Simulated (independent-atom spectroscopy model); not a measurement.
Peak areas are calculated for a homogeneous solid (computed cross sections, dipole angular factors, TPP-2M paths, tabulated binding energies of the elements, no chemical shifts). The TPP-2M gap parameter is set to 0, which shortens the paths if the solid is an insulator. Listed are full shells bound by more than 14 eV, with kinetic energy above 150 eV and area above 1 % of the strongest (a doublet is listed only if both partners pass the cuts on binding and kinetic energy, and then whole if its stronger partner passes 1 %); Auger lines and the 2s levels of N, O and F are left out, and shallow levels are bands in real solids. Conditions: photon energy 1253.6 eV, 60° between source and analyser; density 4.223 g/cm³.

Question: Which composition gives this spectrum?

```csv
binding energy (eV),relative intensity
47.2,25.4
54.7,1.2
82.3,11.0
532.0,75.4
638.7,100.0
649.9,50.9
769.1,35.2
```

In this model the signal per atom, relative to the largest, is 1.00 for the peak at 638.7, 0.0115 for the peak at 54.7, 0.377 for the peak at 532.0.

A. LiMnO₂
B. Li₃MnO₃
C. Li₃Mn₂O₅
D. Li₅Mn₄O₈

Answer: A. Assignments: 47.2 Mn 3p, 54.7 Li 1s, 82.3 Mn 3s, 532.0 O 1s, 638.7 Mn 2p3/2, 649.9 Mn 2p1/2, 769.1 Mn 2s. Intensity over signal per atom gives Mn 100.0/1.00 ≈ 100, Li 1.2/0.0115 ≈ 100, O 75.4/0.377 ≈ 200, in the ratio 1 : 1 : 2.
